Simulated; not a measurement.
Cu3Sn:

```
Sn Cu
1.0
     0.00000    3.08303    3.08303
     3.08303    0.00000    3.08303
     3.08303    3.08303    0.00000
Sn Cu
1 3
Direct
  0.00000 0.00000 0.00000
  0.25000 0.25000 0.25000
  0.75000 0.75000 0.75000
  0.50000 0.50000 0.50000
```

The cell comes from a database or a generator and needn't be the stable form of this composition.

```yaml
Program: an electronic-structure code
Task: relaxation of cell and atoms
Functional: PBEsol
Potentials_or_basis: all-electron LAPW, scalar-relativistic
Basis_error_allowed: 0.002 eV/atom
k_mesh: 8 × 8 × 8
Occupations: fermi-dirac, width 0.05 eV
Spin: no spin polarisation
```

At the start: volume 14.65 Å³/atom.

Problem. Where does the relaxation end?

Solution. Over 4 steps the energy falls by 15.4 meV/atom and the volume is 13.88 Å³/atom (-5.2 %); space group Fm-3m (No. 225, to 0.05 Å).

The path:
```tsv
step	energy change (eV)	largest force (eV/Å)	volume (Å³)
1	0.0000	0.0000	58.61
2	-0.0615	0.0000	55.45
3	-0.0616	0.0000	55.54
4	-0.0616	0.0000	55.54
```

Final structure:
```
CELL_PARAMETERS angstrom
0.00000 3.02819 3.02819
3.02819 0.00000 3.02819
3.02819 3.02819 0.00000
ATOMIC_POSITIONS crystal
Sn 0.00000 0.00000 0.00000
Cu 0.25000 0.25000 0.25000
Cu 0.75000 0.75000 0.75000
Cu 0.50000 0.50000 0.50000
```

The PBEsol cell relaxation behind this (4 atoms in its input) took 18 s of wall time on 2 threads of Intel Xeon 6975P-C (Granite Rapids), with a peak memory of 0.51 GiB. The command was `dft run input.yaml --threads 2 --pin off --max-ram 8192MiB --backend cpu --events-out ev --progress --plain --runs-dir out`. The host was shared, and the program was a development build.
